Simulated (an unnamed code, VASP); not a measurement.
## Cross-check of WS2 between VASP and the unnamed code

One calculation is typed for both programs; each brings its own data sets and cutoff. How far apart do they land?

Program: the unnamed code. Level of theory: plane waves, with VASP 6.6.1 beside it; single point at PBE, single point at LDA and single point at r2SCAN. Results are calculated unless marked as measured.

## (1) Set-up

The cell holds 3 atoms: 2 S and 1 W. Its edges and angles: a = 3.180 Å, b = 3.180 Å, c = 18.125 Å, α = 90.0°, β = 90.0°, γ = 120.0°. It derives from WS2 (Tungstenite). As first built, before any earlier steps moved the atoms (in the runner's words): kind sheets cut from a layered crystal; sheets 1. Vacuum lies along c.

Coordinates:

```
S W
1.0
     3.18000    0.00000    0.00000
    -1.59000    2.75396    0.00000
     0.00000    0.00000   18.12500
S W
2 1
Cartesian
  1.5900 0.9180 10.6250
  1.5900 0.9180 7.5000
  0.0000 1.8360 9.0625
```

## (2) VASP: single point, PBE

A single point gives forces, pressure and levels at one fixed geometry, so differences don't come from the geometry; what else differs is listed under the comparison.

Lines of VASP's logs that name or quote its potential files are left out.

The input, INCAR:

```
SYSTEM = WS2
PREC = Normal
ENCUT = 350
EDIFF = 1E-06
NELM = 120
ISMEAR = 0
SIGMA = 0.05
LREAL = .FALSE.
ALGO = Normal
GGA = PE
NBANDS = 15
LASPH = .TRUE.
LORBIT = 11
LWAVE = .FALSE.
LCHARG = .FALSE.
KPAR = 4
IDIPOL = 3
LDIPOL = .TRUE.
DIPOL = 0.5 0.5 0.5
LVHAR = .TRUE.
LVACPOTAV = .TRUE.
```

The input, POSCAR:

```
WS2
1.0
    3.1800000000      0.0000000000      0.0000000000
   -1.5900000000      2.7539607840      0.0000000000
    0.0000000000      0.0000000000     18.1250000000
S W
2 1
Direct
    0.6666666670      0.3333333330      0.5862068970
    0.6666666670      0.3333333330      0.4137931030
    0.3333333330      0.6666666670      0.5000000000
```

The input, KPOINTS:

```
Automatic mesh
0
Gamma
6 6 1
0 0 0
```

PAW data sets: S and W (PBE family, release 64).

Launch:

```sh
mpirun -np 4 vasp_std
```

Numbers of over 12 decimals in the logs are rounded to 6 here.

The log of the run:

```text
[banner, memory and clock lines left out]
running    4 mpi-ranks, on    1 nodes
 distrk:  each k-point on    1 cores,    4 groups
 distr:  one band on    1 cores,    1 groups

 POSCAR found type information on POSCAR S W
 POSCAR found :  2 types and       3 ions
 LDA part: xc-table for (Slater+PW92), standard interpolation
 POSCAR, INCAR and KPOINTS ok, starting setup
 FFT: planning ... GRIDC
 FFT: planning ... GRID_SOFT
 FFT: planning ... GRID
 WAVECAR not read
 entering main loop
       N       E                     dE             d eps       ncg     rms          rms(c)
DAV:   1     0.103227938577E+03    0.10323E+03   -0.52234E+03   210   0.661E+02
DAV:   2    -0.137063232381E+02   -0.11693E+03   -0.10572E+03   290   0.167E+02
DAV:   3    -0.249300711555E+02   -0.11224E+02   -0.11055E+02   287   0.607E+01
DAV:   4    -0.251737861718E+02   -0.24372E+00   -0.24220E+00   266   0.106E+01
DAV:   5    -0.251809992297E+02   -0.72131E-02   -0.72106E-02   273   0.174E+00    0.282E+01
DAV:   6    -0.239286659671E+02    0.12523E+01   -0.35114E+00   322   0.133E+01    0.123E+01
DAV:   7    -0.237905191859E+02    0.13815E+00   -0.10577E+00   273   0.828E+00    0.619E+00
DAV:   8    -0.237182356126E+02    0.72284E-01   -0.15706E-01   294   0.329E+00    0.899E-01
DAV:   9    -0.237164813648E+02    0.17542E-02   -0.25358E-02   287   0.111E+00    0.447E-01
DAV:  10    -0.237148543620E+02    0.16270E-02   -0.65589E-03   287   0.558E-01    0.213E-01
DAV:  11    -0.237147679899E+02    0.86372E-04   -0.49679E-04   280   0.180E-01    0.784E-02
DAV:  12    -0.237145782247E+02    0.18977E-03   -0.30089E-04   287   0.102E-01    0.326E-02
DAV:  13    -0.237146092462E+02   -0.31021E-04   -0.26716E-05   273   0.368E-02    0.206E-02
DAV:  14    -0.237147480338E+02   -0.13879E-03   -0.44989E-05   245   0.319E-02    0.250E-02
DAV:  15    -0.237147692308E+02   -0.21197E-04   -0.62709E-06   259   0.133E-02    0.709E-03
DAV:  16    -0.237148138189E+02   -0.44588E-04   -0.10302E-05   245   0.122E-02    0.623E-03
DAV:  17    -0.237148202873E+02   -0.64685E-05   -0.60441E-07   247   0.424E-03    0.305E-03
DAV:  18    -0.237148574114E+02   -0.37124E-04   -0.19157E-06   235   0.523E-03    0.282E-03
DAV:  19    -0.237148637552E+02   -0.63438E-05   -0.13767E-07   245   0.207E-03    0.972E-04
DAV:  20    -0.237148736792E+02   -0.99240E-05   -0.63775E-07   191   0.292E-03    0.165E-03
DAV:  21    -0.237148751483E+02   -0.14691E-05   -0.79472E-08   217   0.139E-03    0.528E-04
DAV:  22    -0.237148755535E+02   -0.40513E-06   -0.20386E-08   182   0.599E-04
|                                                                             |
|           W    W    AA    RRRRR   N    N  II  N    N   GGGG   !!!           |
|           W    W   A  A   R    R  NN   N  II  NN   N  G    G  !!!           |
|           W    W  A    A  R    R  N N  N  II  N N  N  G       !!!           |
|           W WW W  AAAAAA  RRRRR   N  N N  II  N  N N  G  GGG   !            |
|           WW  WW  A    A  R   R   N   NN  II  N   NN  G    G                |
|           W    W  A    A  R    R  N    N  II  N    N   GGGG   !!!           |
|                                                                             |
|     Did not find any points to average over, which means that no vacuum     |
|     field-free region was found. Please increase the size of  your cell     |
|     in the dimension of the dipole correction to obtain accurate            |
|     workfunction values.                                                    |
|                                                                             |

   1 F= -.23714876E+02 E0= -.23714876E+02  d E =-.334817E-11
```

OUTCAR, selected parts (step 2):

```text
ion  position               nearest neighbor table
   1  0.667  0.333  0.586-   3 2.41   3 2.41   3 2.41
   2  0.667  0.333  0.414-   3 2.41   3 2.41   3 2.41
   3  0.333  0.667  0.500-   1 2.41   2 2.41   1 2.41   2 2.41   1 2.41   2 2.41

  LATTYP: Found a hexagonal cell.
 ALAT       =     3.1800000000
 C/A-ratio  =     5.6996855346

 Subroutine GETGRP returns: Found 12 space group operations
 (whereof 12 operations were pure point group operations)

The static configuration has the point symmetry D_3h.

 Found      7 irreducible k-points:

   k-points           NKPTS =      7   k-points in BZ     NKDIM =      7   number of bands    NBANDS=     15

   dimension x,y,z NGX =    16 NGY =   16 NGZ =   84
   dimension x,y,z NGXF=    32 NGYF=   32 NGZF=  168

   ENCUT  =  350.0 eV  25.72 Ry    5.07 a.u.   4.85  4.85 27.65*2*pi/ulx,y,z

   NELECT =      18.0000    total number of electrons

 k-points in reciprocal lattice and weights: Automatic mesh
   0.00000000  0.00000000  0.00000000       0.028
   0.16666667 -0.00000000  0.00000000       0.167
   0.33333333  0.00000000  0.00000000       0.167
   0.50000000  0.00000000  0.00000000       0.083
   0.16666667  0.16666667  0.00000000       0.167
   0.33333333  0.16666667  0.00000000       0.333
   0.33333333  0.33333333  0.00000000       0.056

 dipolmoment           0.000000      0.000000      0.000000 electrons x Angstroem

 average (electrostatic) potential at core
       1 -93.3161       2 -93.3161       3 -47.5851

 E-fermi :  -1.6395

 k-point     1 :       0.0000    0.0000    0.0000
  band No.  band energies     occupation
    ...
      5      -4.7404      2.00000
      6      -3.9460      2.00000
      7      -3.4933      2.00000
      8      -3.4933      2.00000
      9      -1.9000      2.00000
     10       1.0420      0.00000
     11       1.0420      0.00000
     12       1.2102      0.00000
     13       1.2102      0.00000
     14       3.1366      0.00000
    ...

 k-point     2 :       0.1667   -0.0000    0.0000
  band No.  band energies     occupation
    ...
      5      -5.0197      2.00000
      6      -4.3161      2.00000
      7      -4.0924      2.00000
      8      -3.2519      2.00000
      9      -2.2261      2.00000
     10       0.5319      0.00000
     11       0.8799      0.00000
     12       0.9568      0.00000
     13       1.7456      0.00000
     14       3.8769      0.00000
    ...

 k-point     3 :       0.3333    0.0000    0.0000
  band No.  band energies     occupation
    ...
      5      -6.3620      2.00000
      6      -4.9472      2.00000
      7      -3.7650      2.00000
      8      -3.4821      2.00000
      9      -3.0615      2.00000
     10       0.6990      0.00000
     11       0.7443      0.00000
     12       1.8086      0.00000
     13       2.6235      0.00000
     14       4.8234      0.00000
    ...

  Total        0.1902686      0.1902686      0.4559000     -0.0000000     -0.0000000      0.0000000
  in kB        1.9205021      1.9205021      4.6016896     -0.0000000     -0.0000000      0.0000000
  external PRESSURE =       2.8142313 kB  Pullay stress =       0.0000000 kB

  energy-cutoff  :      350.00
  volume of cell :      158.73
      direct lattice vectors                 reciprocal lattice vectors
     3.180000000  0.000000000  0.000000000     0.314465409  0.181556688  0.000000000
    -1.590000000  2.753960784  0.000000000     0.000000000  0.363113377  0.000000000
     0.000000000  0.000000000 18.125000000     0.000000000  0.000000000  0.055172414

 POSITION                                       TOTAL-FORCE (eV/Angst)
 -----------------------------------------------------------------------------------
      1.59000      0.91799     10.62500         0.000000      0.000000      0.169967
      1.59000      0.91799      7.50000        -0.000000     -0.000000     -0.169967
     -0.00000      1.83597      9.06250         0.000000      0.000000      0.000000
 -----------------------------------------------------------------------------------
    total drift:                               -0.000002      0.000001      0.000000

  FREE ENERGIE OF THE ION-ELECTRON SYSTEM (eV)
  ---------------------------------------------------
  free  energy   TOTEN  =       -23.7148755535 eV

  energy  without entropy=      -23.7148755535  energy(sigma->0) =      -23.71487555

 vacuum level on the upper side and lower side of the slab         3.837         3.837

 total charge
# of ion       s       p       d       tot
------------------------------------------
    1        1.358   2.361   0.000   3.719
    2        1.358   2.361   0.000   3.719
    3        0.564   0.709   4.257   5.530
--------------------------------------------------
tot          3.281   5.430   4.257  12.968

[... 3 further parts left out ...]
```

This run has no spin polarisation, so a moment on W, if there is one, isn't seen. The gap is read on the k-mesh alone, so it is an upper bound where the band edges lie off the mesh. The data set W keeps the semicore shell frozen, which is cheaper and a little less accurate.

## (3) the unnamed code: single point, PBE

The unnamed code runs on its default PAW (the set named soft_2) files.

The same cell, functional, mesh and smearing now go to the unnamed code, which takes its cutoff from its data sets.

The input, input.yaml:

```yaml
crystal:
  lattice:
    - [3.18, 0.0, 0.0]
    - [-1.59, 2.753960784, 0.0]
    - [0.0, 0.0, 18.125]
  atoms:
    - { symbol: S, position: [0.666666667, 0.333333333, 0.586206897] }
    - { symbol: S, position: [0.666666667, 0.333333333, 0.413793103] }
    - { symbol: W, position: [0.333333333, 0.666666667, 0.5] }
hamiltonian:
  xc: pbe
  pseudopotentials: { kind: paw }
kpoints:
  mp_grid: { grid: [6, 6, 1] }
scf:
  occupations: { method: gaussian, width: 0.05 }
  n_extra_bands: 4
efield:
  axis: 3
  dipole_correction: true
  ramp_width: 0.04
output:
  forces: true
  eigenvalues: true
```

Launch:

```sh
dft run input.yaml --threads 2 --pin off --max-ram 4608MiB --backend cpu --events-out ev --progress --plain --runs-dir out
```

The log of the run:

```text
scf.n_extra_bands = 4 over 13 filled bands (N_el = 26.0): the run solves 17 bands
Engine: dft, aarch64-unknown-linux-gnu
Pseudopotentials: kind: paw
Pseudopotential: S, paw, valence charge 6, recommended cutoff 420 eV (normal), S.paw
Pseudopotential: W, paw, valence charge 14, recommended cutoff 420 eV (normal), W.paw
Functional definition: PBE
  parameter kappa = 0.804
  parameter beta = 0.066725
  exchange = pbe_x(kappa = kappa, mu = beta*pi^2/3)
  correlation = pbe_c(beta = beta)
Crystal: 3 atoms, lattice volume = 158.731 Å³
Basis set: ecut = 420 eV, 3085 PW (Γ), exchange–correlation on 48×48×250 points (8 copies of the dense FFT grid, shifted against one another)
Bands: 17, of which v1, the nominal top of the filled ones, is band 13 counted from 1 (12 counted from 0)
Symmetry: 6 space group operations
k-points: 7 of 36 (time reversal used)
Non-local potential: S, projectors of the file, l = 0: 2, l = 1: 2, l = 2: 2
Non-local potential: W, projectors of the file, l = 0: 3, l = 1: 2, l = 2: 2, l = 3: 1
PAW form: soft (Blöchl's): semilocal exchange-correlation on the pseudo side does not see the compensation charge
PAW one-centre angular grid: S, 110 points (default); XC on 64 Gauss nodes
PAW one-centre angular grid: W, 590 points (default); XC on 64 Gauss nodes
Initial density: superposition of atomic densities (neutral atoms: chi_scale 0, normalization atom), corrected by the library's trained network
Initial wavefunctions: pseudopotential atomic-orbital guess
Functional: x = pbe(κ = 0.804, μ = 0.219515), c = pbe(β = 0.066725)
SCF iter   1: F=—  HF=-12191.426139 eV  |F-HF|=—  |Δ(HF+E_count)|=         —  Δρ=3.37e-3  dr2=2.27e-2  ethr=1.77e-3  p=0.000 e·Å  D=7.98e-15 V/Å  ΔV_dip=-0.00 eV  dr2_dipole=2.11e-7  V_vac-E_F(+/−)=5.13/5.13 eV  ⟨swp⟩=9.3  Hψ=868  notcnv=0
efield: sawtooth ramp at fractional position 0.9800 (placed from the atoms, in the widest stretch of the axis that holds none; the zero of the levels goes with the place), width 0.0400; the density the first Hamiltonian is built on has a dipole p = 0.000 e·Å; the dipole correction subtracts the counter field D = 7.98e-15 V/Å, which shifts the + side's vacuum level by -0.00 eV against the − side's; the planar-averaged density in the ramp window peaks in size at 5.1e-5 e/Å³
preconditioner: auto → none  [insulator: Δε(μ)=1.780 eV  Ē_g=8.718 eV  σ=0.050 eV  W_gap=1.00  n_scr=10 (ndim 8)  ℏωp=12.5 eV  f_vac=0.633  D(μ)=0.00/eV (n_scr^D=0)  ε∞_Penn≈3.1]
SCF iter   2: F=—  HF=-12191.438433 eV  |F-HF|=—  |Δ(HF+E_count)|=   1.23e-2  Δρ=3.53e-3  dr2=6.51e-2  ethr=8.72e-5  p=-0.000 e·Å  D=-3.47e-4 V/Å  ΔV_dip=0.01 eV  dr2_dipole=6.31e-6  V_vac-E_F(+/−)=4.69/4.68 eV  ⟨swp⟩=3.7  Hψ=331  notcnv=0
SCF iter   3: F=—  HF=-12191.429416 eV  |F-HF|=—  |Δ(HF+E_count)|=   9.02e-3  Δρ=1.27e-3  dr2=1.91e-3  ethr=8.72e-5  p=0.000 e·Å  D=3.94e-4 V/Å  ΔV_dip=-0.01 eV  dr2_dipole=6.60e-6  V_vac-E_F(+/−)=4.92/4.93 eV  ⟨swp⟩=2.4  Hψ=197  notcnv=0
SCF iter   4: F=—  HF=-12191.431339 eV  |F-HF|=—  |Δ(HF+E_count)|=   1.92e-3  Δρ=3.38e-4  dr2=1.13e-3  ethr=7.35e-6  p=-0.002 e·Å  D=-2.73e-3 V/Å  ΔV_dip=0.05 eV  dr2_dipole=3.43e-4  V_vac-E_F(+/−)=4.85/4.80 eV  ⟨swp⟩=2.1  Hψ=174  notcnv=0
SCF iter   5: F=—  HF=-12191.431271 eV  |F-HF|=—  |Δ(HF+E_count)|=   6.74e-5  Δρ=2.10e-4  dr2=2.65e-4  ethr=4.36e-6  p=0.001 e·Å  D=1.26e-3 V/Å  ΔV_dip=-0.02 eV  dr2_dipole=7.50e-5  V_vac-E_F(+/−)=4.81/4.83 eV  ⟨swp⟩=2.0  Hψ=143  notcnv=0
SCF iter   6: F=—  HF=-12191.431272 eV  |F-HF|=—  |Δ(HF+E_count)|=   5.29e-7  Δρ=7.48e-5  dr2=2.46e-5  ethr=1.02e-6  p=0.000 e·Å  D=3.85e-4 V/Å  ΔV_dip=-0.01 eV  dr2_dipole=6.91e-6  V_vac-E_F(+/−)=4.82/4.82 eV  ⟨swp⟩=1.9  Hψ=138  notcnv=0
SCF iter   7: F=—  HF=-12191.431153 eV  |F-HF|=—  |Δ(HF+E_count)|=   1.19e-4  Δρ=1.86e-5  dr2=7.03e-7  ethr=9.47e-8  p=0.000 e·Å  D=5.43e-5 V/Å  ΔV_dip=-0.00 eV  dr2_dipole=1.44e-7  V_vac-E_F(+/−)=4.82/4.82 eV  ⟨swp⟩=2.0  Hψ=166  notcnv=0
SCF iter   8: F=-12191.431153 eV  HF=-12191.431153 eV  |F-HF|=4.25e-8  |Δ(HF+E_count)|=   2.81e-7  Δρ=4.21e-6  dr2=1.64e-8  ethr=3.85e-10  p=0.000 e·Å  D=3.09e-6 V/Å  ΔV_dip=-0.00 eV  dr2_dipole=1.71e-10  V_vac-E_F(+/−)=4.82/4.82 eV  ⟨swp⟩=6.1  Hψ=753  notcnv=0
SCF 1 converged in 8 iterations: F = -12191.431153 eV  dr2 = 1.64e-8
  greatest PAW one-centre occupation: 1.000 electrons in one spin orbital (limit 2), on the W atom at site 2 (counted from 0), in its partial waves of l = 0
SCF converged after 8 iterations
Free energy (F): -12191.431153 eV
Harris-Foulkes:  -12191.431153 eV  (|F-HF|=4.25e-8)
Internal energy: -12191.431153 eV  (E = F + TS)
E sigma→0 (E₀):  -12191.431153 eV
Fermi energy:    0.818822 eV
Dipole field:    D = -0.000017 V/Å  (p = -0.000015 e·Å, saw-weighted, corrected)
Work function:   Φ+ = 4.8188 eV   Φ− = 4.8185 eV
Levels:          The Fermi level and band energies are counted from a zero that moves with the ramp; work functions are not
--- Per-component energies (eV) ---
  E_band       = -476.193031
  E_kinetic    = 665.961960
  E_local      = -13714.687638  (includes V_loc(G=0)·N_el)
  E_nonlocal   = 57.290737
  E_hartree    = 6532.538581
  E_xc         = -461.970168
  E_vxc        = -414.756418  (∫ρ·V_xc dr)
  E_paw        = -9763.120415  (= ΣΔE_a)
  E_vpaw       = -135.083509  (= ΣTr[D̂ρ^β])
  E_aug_tail   = -0.000060  (compensation charges beyond the density's cutoff)
  E_efield     = 0.000000  (sawtooth field / dipole correction)
  E_vefield    = 0.000000  (∫n·V_field dr)
  E_ewald      = 4492.555850
  E_smearing   = -0.000000  (= −TS)
  E_closure    = -0.000000  (closes the sum)
  Σ components = -12191.431153   (vs F -12191.431153, Δ=0.00e0)
--- Forces (eV/Å), atoms counted from 1 ---
  atom   1  S      0.00000000     0.00000000     0.22822504
  atom   2  S     -0.00000000    -0.00000000    -0.22824468
  atom   3  W     -0.00000000    -0.00000000     0.00002655
  max |Σ_I F_I| component: 6.91e-6 eV/Å
--- Band table (eV; the first three rows and the last of 7) ---
  k-point 0: bands = [... 9 lower, -2.1756, -1.7271, -1.7271, -0.1050, 2.8151, 2.8151, 2.9885, 2.9885]
  k-point 1: bands = [... 9 lower, -2.5475, -2.3265, -1.4750, -0.4338, 2.3107, 2.6604, 2.7335, 3.5275]
  k-point 2: bands = [... 9 lower, -3.1811, -1.9788, -1.7162, -1.2792, 2.4953, 2.5348, 3.5737, 4.4188]
  k-point 6: bands = [... 9 lower, -3.9774, -3.3210, -2.4371, -0.0873, 1.7249, 3.2951, 3.9883, 5.4846]
```

The job ended after 3.9 s (2 threads of Arm Neoverse N1, shared host; peak memory 0.34 GiB; 5.3 s of CPU time).

Reading the cycles: dr2 is the Hartree energy of the density residual (eV), the measure of convergence; HF is the Harris–Foulkes estimate of the energy, which meets the free energy F at convergence.

## (4) Comparison

Known differences besides the potentials themselves: the data sets hold 26 valence electrons in the unnamed code (default PAW (the set named soft_2) files) and 18 in VASP; the cutoff is 420 eV in the unnamed code and 350 eV in VASP (PREC = Normal). Total energies have different zeros and are not compared.

Both answers:

```
              quantity  unnamed  VASP  difference
gap on the k mesh (eV)   1.812  1.805      +0.007
```

Forces (eV/Å; atoms numbered as in POSCAR):

```
atom       unnamed x, y, z          VASP x, y, z
  S1   0.000, 0.000, 0.228   0.000, 0.000, 0.170
  S2  0.000, 0.000, -0.228  0.000, 0.000, -0.170
  W3   0.000, 0.000, 0.000   0.000, 0.000, 0.000
```

The forces differ by 27 meV/Å r.m.s., which is 34.3 % of the r.m.s. force of 0.08 eV/Å (both taken over all components). A gap on the mesh is an upper bound, since the band edges may lie between its points; neither run holds spin-orbit coupling, which can move the band edges of a compound of W.

## (5) Other set-ups

Further runs change the set-up of one program: the unnamed code's method, potentials or start, or VASP's data sets, cutoff or form of LDA. The table gives the unnamed code less VASP for each quantity, since a change that brings one quantity closer may part another.

```
                                        run  r.m.s. force difference (meV/Å)  gap on the k mesh (eV)
                                   as above                               27                  0.0070
   unnamed's larger PAW set (cutoff 880 eV)                               31                  0.0075
norm-conserving potentials (cutoff 1007 eV)                               30                  0.0063
```

Wall times of the further runs, in the table's order: the unnamed code 13 s and the unnamed code 11 s, on 2 threads of Arm Neoverse N1, shared host.

(Continued in part 2 of 2.)

[Lines on the potential files, build, host, timing and source positions are cut from VASP's logs without a mark.]

[Logs are printed without paths, hosts, clocks, repeated set-up lines and the standing remarks that a program may print on its own settings, such as how far it seeks lower states.]

[Hosts, paths, dates, database ids (printed as entryN), source tags and the programs' standing remarks are cut or masked in the printed files.]
